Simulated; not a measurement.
Runs of the program on BiO. Symmetry: R3m, No. 160, trigonal system. Conventional cell: a = 4.000 Å, b = 4.000 Å, c = 9.367 Å, α = 90.00°, β = 90.00°, γ = 120.00°. Bi (site symmetry 3m) has 4 O at 2.41 to 2.44 Å as nearest neighbours. Around O (site symmetry 3m) lie 4 Bi at 2.41 to 2.44 Å. The cell comes from a database or a generator and needn't be the stable form of this composition.

```tsv
task	level	cell	cutoff (eV)	basis error allowed	gap on the mesh (eV)	pressure (GPa)	V0 of scaled cells (Å³/atom)	B0 (GPa)	largest force (eV/Å)
single point	PBE	as given	295	0.001 eV/atom	none	0.4	-	-	(a)
single point	PBE	atoms moved at random, drawn with an rms of 0.05 Å	299	0.001 eV/atom	none	0.4	-	-	0.02
equation of state	PBE	as given	-	0.0005 eV/atom	-	-	(b)	78	-
equation of state	PBEsol	as given	-	0.001 eV/atom	-	-	20.87	87	-
equation of state	r2SCAN	as given	-	0.001 eV/atom	-	-	21.12	87	-
```

Alike in all rows: potentials or basis all-electron LAPW, scalar-relativistic; no spin polarisation; k mesh 8 × 8 × 8; smearing fermi-dirac 0.05 eV.

Q: Estimate the missing entries.

A: (a) 0.01; (b) 21.75.

Caveats: spin-orbit coupling is left out, which moves the levels of the heavy elements; the cell was scaled at fixed shape and fractional positions, which overstates the stiffness of a crystal with free parameters, most of all of layers and chains (some runs); an odd number of electrons without spin polarisation forces a metal (some runs); a magnetic or distorted state may lie lower (some runs).

A k mesh can miss the band edges, and the runs leave out spin-orbit coupling on Bi.

A gap of «none» marks a metal or a gap under the smearing width.

Wall time of the runs with 2 atoms in the input: r2SCAN equation of state, 94 s; PBE single point (2 runs), 79 s to 5 min each; PBEsol equation of state, 8.7 min; PBE equation of state, 13 min. They ran on one thread of various AMD EPYC, Arm Neoverse and Intel Xeon processors. The times give a sense of scale, and aren't a controlled comparison. The hosts were shared, and the program was a development build.
